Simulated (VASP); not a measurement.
Write the native input for VASP 6.6.1 that does the following.

* Task: single point
* Functional: LDA
* Potentials or basis: VASP PAW LDA potentials, release 64 (Al, P)
* Cutoff: 520 eV
* k mesh: 9 × 9 × 4
* Occupations: gaussian, width 0.05 eV
* Spin: no spin polarisation
* Dipole correction: no
* Further INCAR settings: ALGO = Normal; EDIFF = 1e-06; NBANDS = 16

The structure of AlP lies in POSCAR:

```
AlP
1.0
    3.8634827889      0.0000000000      0.0000000000
   -1.9317413945      3.3458742423      0.0000000000
    0.0000000000      0.0000000000      6.3414431500
Al P
2 2
Direct
    0.3333333333      0.6666666667      0.0000690000
    0.6666666667      0.3333333333      0.5000690000
    0.3333333333      0.6666666667      0.3749310000
    0.6666666667      0.3333333333      0.8749310000
```

Measurements of this composition are mostly on another form, of space group No. 216.

These files were run (other wordings do the same):

INCAR

```
SYSTEM = AlP
PREC = Accurate
ENCUT = 520
EDIFF = 1E-6
ISMEAR = 0
SIGMA = 0.05
LREAL = .False.
LASPH = .True.
NELM = 80
ALGO = Normal
ISIF = 2
LWAVE = .False.
LCHARG = .True.
LELF = .True.
LVHAR = .True.
NBANDS = 16
```

KPOINTS

```
Automatic mesh
0
Gamma
  9 9 4
  0 0 0
```

Potentials or basis: VASP PAW LDA potentials, release 64 (Al, P).

Command:

```console
$ cat potpaw_LDA.64/Al/POTCAR potpaw_LDA.64/P/POTCAR > POTCAR
$ mpirun -np 1 vasp_std > vasp.out
```

Results of the run:

| Quantity | Value |
| --- | --- |
| Pressure | -1.8 GPa |
| Band gap on the k mesh | 1.84 eV, indirect (least direct gap 2.26 eV) |

Caveat: an odd mesh through Γ misses points on the zone boundary, where band edges often lie.

It took 21 s on 1 thread of AMD EPYC 9R45 (Zen 5), on a shared host, peak memory 0.15 GiB.
